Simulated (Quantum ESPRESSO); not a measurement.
## GaAgS2 under changes of volume

One of the cells (21.489 Å³/atom); the others are scaled copies at fixed shape and fractional positions:

```xyz
8
Lattice="4.0664 -4.0671 0.0000 4.0664 4.0671 0.0000 -4.0592 0.0000 5.1972" Properties=species:S:1:pos:R:3 pbc="T T T"
Ag    1.9734    3.0669    2.6300
Ag    4.0030   -3.0669    0.0314
Ga    1.9626   -1.0146    2.6312
Ga    3.9923    1.0146    0.0326
S     5.8726    1.1819    1.3245
S     0.0916   -0.8669    3.9387
S     3.8430   -1.1819    3.9232
S     2.1212    0.8669    1.3400
```

The cell comes from a database or a generator and needn't be the stable form of this composition.

| Item | Value |
| --- | --- |
| Program | Quantum ESPRESSO 7.5 |
| Functional | PBE |
| Potentials or basis | SSSP 1.3 efficiency PBE |
| Cutoff | 952 eV |
| Density cutoff | 7619 eV |
| k mesh | 5 × 5 × 5 |
| Occupations | fermi-dirac, width 0.05 eV |
| Spin | no spin polarisation |

```tsv
volume (Å³/atom)	energy over the lowest point (meV/atom)	pressure (GPa)	gap on the mesh (eV)	largest force (eV/Å)
20.199	?	?	?	?
20.629	24.21	5.3	1.28	0.327
21.059	12.02	3.6	1.19	0.259
21.489	4.23	2.1	1.11	0.196
21.919	0.36	0.7	1.04	0.137
22.348	0.00	-0.6	0.96	0.082
```

Problem. What does the run at 20.199 Å³/atom give?

Solution. Energy over the lowest point 41.31 meV/atom; pressure 7.3 GPa; gap on the mesh 1.36 eV; largest force 0.399 eV/Å.

Worked out: A Birch-Murnaghan fit of order 3 (a polynomial in V^(-2/3)) to the other rows has its minimum at 22.18 Å³/atom with B0 = V·E''(V) = 63 GPa and B' = 4.8 at fixed shape and positions, which overstates the stiffness. It gives 41.32 meV/atom at 20.199 Å³/atom, against the run's 41.31, and -dE/dV = 7.4 GPa, against 7.3. A straight line through the other rows of the gap, of slope -3.95 eV per unit of ln V (its deformation potential), extrapolates to 1.36 eV, against the run's 1.36.

Energies are extrapolated to zero smearing.

Spin-orbit coupling on Ag, Ga is left out.

Cost: 6 timed runs behind this (PBE single point; inputs of 8 atoms) needed 5.4 to 6.8 min of wall time each (median 5.8 min), on 2 MPI ranks of Intel Xeon 6975P-C (Granite Rapids). Launch command: `OMP_NUM_THREADS=1 mpirun -n 2 pw.x -nk 2 -in pw.in > pw.out`. The hosts were shared with other jobs, which can slow a run.
